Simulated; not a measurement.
AgO:

```
CELL_PARAMETERS angstrom
5.85170 0.00000 0.00000
0.00000 3.46740 0.00000
-1.66388 0.00000 5.22528
ATOMIC_POSITIONS crystal
Ag 0.50000 0.50000 0.00000
Ag 0.50000 0.00000 0.50000
Ag 0.00000 0.50000 0.50000
Ag 0.00000 0.00000 0.00000
O 0.29490 0.15300 0.71870
O 0.70510 0.65300 0.78130
O 0.70510 0.84700 0.28130
O 0.29490 0.34700 0.21870
```

```yaml
Program: an electronic-structure code
Task: relaxation of cell and atoms
Functional: PBEsol
Potentials_or_basis: built-in PAW
Cutoff: "420 eV (not typed: the program's choice for these potentials)"
k_mesh: 5 × 8 × 5
Occupations: fermi-dirac, width 0.05 eV
Spin: no spin polarisation
Hubbard_terms: Ag d U = 4 eV
```

At the start: volume 13.25 Å³/atom.

Task: How do energy, volume and symmetry change on relaxing?

Result: It ends after 11 steps and the volume is 13.39 Å³/atom (+1.0 %); space group P2_1/c (No. 14, to 0.05 Å).

Step by step:
| step | energy change (eV) | largest force (eV/Å) | volume (Å³) |
| --- | --- | --- | --- |
| 1 | 0.0000 | 0.2729 | 106.02 |
| 2 | -0.0092 | 0.1449 | 107.37 |
| 3 | -0.0147 | 0.0382 | 107.30 |
| 4 | -0.0176 | 0.0184 | 106.99 |
| 5 | -0.0185 | 0.0160 | 106.92 |
| 6 | -0.0186 | 0.0009 | 106.96 |
| 7 | -0.0229 | 0.0009 | 106.96 |
| 8 | -0.0227 | 0.0181 | 107.08 |
| 9 | -0.0222 | 0.0083 | 107.25 |
| 10 | -0.0227 | 0.0003 | 107.13 |
| 11 | -0.0235 | 0.0003 | 107.13 |

Final structure:
```
Ag O
1.0
     5.76484    0.00000    0.03048
     0.00000    3.54360    0.00000
    -1.61197    0.00000    5.23558
Ag O
4 4
Direct
  0.50000 0.50000 0.00000
  0.50000 0.00000 0.50000
  0.00000 0.50000 0.50000
  0.00000 0.00000 0.00000
  0.29260 0.15237 0.72818
  0.70740 0.65237 0.77182
  0.70740 0.84763 0.27182
  0.29260 0.34763 0.22818
```

Caveat: the plane-wave basis is chosen anew once the cell has moved, so the energies of steps on either side of that aren't comparable; the pressure holds a Pulay correction of +0.5 GPa for the finite cutoff; the PAW data sets come from PBE, with cores solved anew for the run's functional, which leaves a small shift of forces and pressure.

Run time: the PBEsol+U cell relaxation behind this (8 atoms in its input) took 83 s of wall time on 4 threads of Arm Neoverse V1, with a peak memory of 0.83 GiB. The command was `dft run input.yaml --threads 4 --pin off --max-ram 11264MiB --backend cpu --events-out ev --progress --plain --runs-dir out`. The host was shared, so the time is rough. The program was a development build.
